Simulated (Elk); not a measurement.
## Te: levels along high-symmetry lines

```
CELL_PARAMETERS angstrom
-2.95779 3.87597 1.53515
2.95779 -3.87597 1.53515
2.95779 3.87597 -1.53515
ATOMIC_POSITIONS crystal
Te 0.99907 0.24907 0.75000
Te 0.00093 0.75093 0.25000
```

Atoms are numbered in the order listed.

The cell is the one relaxed in the Materials Project (mp-9924), not relaxed further here; entries there can be hypothetical.

Spin–orbit coupling is left out, though it moves levels of the heavy atoms by tenths of an eV or more.

These are results of DFT, PBE, all-electron APW+lo, Dirac cores, scalar-relativistic bands in Elk 11.2.3 with local patches, not measurements.

Numerical set-up: a Γ-centred 11×11×11 k mesh, Fermi–Dirac smearing of 0.0816 eV, R·Kmax = 8 on the mean sphere radius, lmax = 10, no spin polarisation; no run of a second program bears this one out, and levels, gaps and moments can depend on Elk's basis and start.

Points in fractions of the reciprocal vectors of this cell: Γ (0, 0, 0), X (0.5, -0.5, 0.5), F0 (0.396, -0.396, 0.604), Σ0 (-0.396, 0.396, 0.396), Λ0 (0.289, 0.289, -0.289), G0 (0.711, -0.289, 0.289). The path joins them by straight lines in the order Γ–X–F0–Σ0–Γ–Λ0–G0–X–Γ; legs that retrace an earlier one aren't tabulated. Energies are in eV from the Fermi level.

(1) Metal or insulator at this level of theory?

(2) Tabulate bands 13 to 18, counted from the lowest band of the run, along the path.

## Answers

(1) No gap opens: metallic or semimetallic.

(2) 
```csv
k (1/Å),point,band 13,band 14,band 15,band 16,band 17,band 18
0.00,Γ,-5.48,-2.04,-1.56,2.89,3.12,3.62
0.16,,-5.53,-1.99,-1.85,2.85,3.35,3.65
0.32,,-5.64,-2.88,-1.30,2.76,3.73,4.00
0.49,,-5.77,-3.73,-0.52,2.65,3.83,4.85
0.65,,-5.87,-4.31,0.24,2.57,3.92,4.94
0.81,X,-5.90,-4.52,0.59,2.54,3.95,4.97
0.92,,-5.66,-4.47,0.51,2.58,3.42,4.89
1.03,F0,-5.00,-4.34,0.27,2.26,2.70,4.67
1.20,,-4.11,-4.01,-0.31,0.96,2.91,4.37
1.37,,-3.34,-3.01,-1.32,-0.40,3.21,3.99
1.54,,-2.40,-2.40,-1.75,-1.75,3.59,3.59
1.71,,-3.34,-3.01,-1.32,-0.40,3.21,3.99
1.88,,-4.11,-4.01,-0.31,0.96,2.91,4.37
2.05,Σ0,-5.00,-4.34,0.27,2.26,2.70,4.67
2.22,,-4.00,-3.50,-0.23,0.18,3.03,4.20
2.39,,-3.49,-1.84,-1.63,-0.76,3.50,3.69
2.56,,-3.61,-2.87,-1.19,0.44,3.26,4.02
2.72,,-4.94,-2.30,-1.46,2.49,2.99,3.58
2.89,Γ,-5.48,-2.04,-1.56,2.89,3.12,3.62
3.09,,-5.37,-1.91,-1.45,1.60,3.26,3.45
3.29,,-5.05,-1.51,-1.19,-0.64,1.26,3.67
3.48,,-4.60,-2.79,-0.89,-0.88,-0.87,4.35
3.68,,-4.51,-4.16,-2.58,-0.84,-0.10,3.86
3.88,,-5.45,-3.98,-3.37,-1.32,0.70,3.29
4.08,Λ0,-5.18,-4.21,-2.79,-2.16,1.25,3.69
4.25,,-5.41,-4.08,-3.15,-1.73,1.12,3.41
4.42,,-5.53,-4.00,-3.38,-1.28,1.03,3.22
4.60,,-5.53,-4.00,-3.38,-1.28,1.03,3.22
4.77,,-5.41,-4.08,-3.15,-1.73,1.12,3.41
4.95,G0,-5.18,-4.21,-2.79,-2.16,1.25,3.69
5.12,,-4.66,-4.04,-2.93,-1.46,1.34,4.70
5.29,,-5.14,-3.59,-2.40,0.29,1.15,4.68
5.47,,-5.55,-4.10,-0.47,0.88,2.23,4.30
5.64,,-5.81,-4.41,0.67,1.47,4.04,4.06
5.81,X,-5.90,-4.52,0.59,2.54,3.95,4.97
```

Cost: the Elk run behind this (2 atoms in its input) took 4.1 min on one thread (processor not recorded).
